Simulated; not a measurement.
## P6_3mc: 4 crystals compared

All 4 crystals share space group P6_3mc (No. 186) and the same kinds of sites, 4 atoms in the primitive cell. They are database entries and needn't be the stable phases. The set is a selection: crystals with unstable modes on a coarse mesh or in a metal were left out. Cells are relaxed by PAW under the functional.

Quantity: harmonic phonons by finite displacements (no LO-TO term; negative means unstable), on a 1×1×1 q mesh. Level: PBEsol, all-electron LAPW, scalar-relativistic.

| crystal | cell (conventional) | k mesh | smearing (eV) |
| --- | --- | --- | --- |
| CdS | a = 4.124, c = 6.710 Å | 6×6×4 | none |
| CdSe | a = 4.301, c = 7.022 Å | 6×6×4 | none |
| CdTe | a = 4.585, c = 7.519 Å | 6×6×4 | none |
| CuCl | a = 3.717, c = 6.182 Å | 6×6×4 | none |

Problem. Rank them by lowest optical at Γ, lowest first.
A. CdSe
B. CdTe
C. CdS
D. CuCl

Solution. B (27.2 cm⁻¹), A (32.8 cm⁻¹), D (36.1 cm⁻¹), C (41.7 cm⁻¹).

All values:

```
crystal  highest mode (cm⁻¹)  lowest optical at Γ (cm⁻¹)
    CdS                  295                        41.7
   CdSe                  184                        32.8
   CdTe                  143                        27.2
   CuCl                  274                        36.1
```

Limits of these numbers: zone-boundary modes aren't tested.

Timing: 4 of the runs behind this (PBEsol phonon) took 3.3 to 12 min of wall time each, on one thread of various AMD EPYC, Arm Neoverse and Intel Xeon processors. Launch command: `dft run input.yaml --threads 1 --pin off --max-ram 3072MiB --backend cpu --events-out ev --progress --plain --runs-dir out`. The hosts were shared, so the times are rough. The program was a development build.
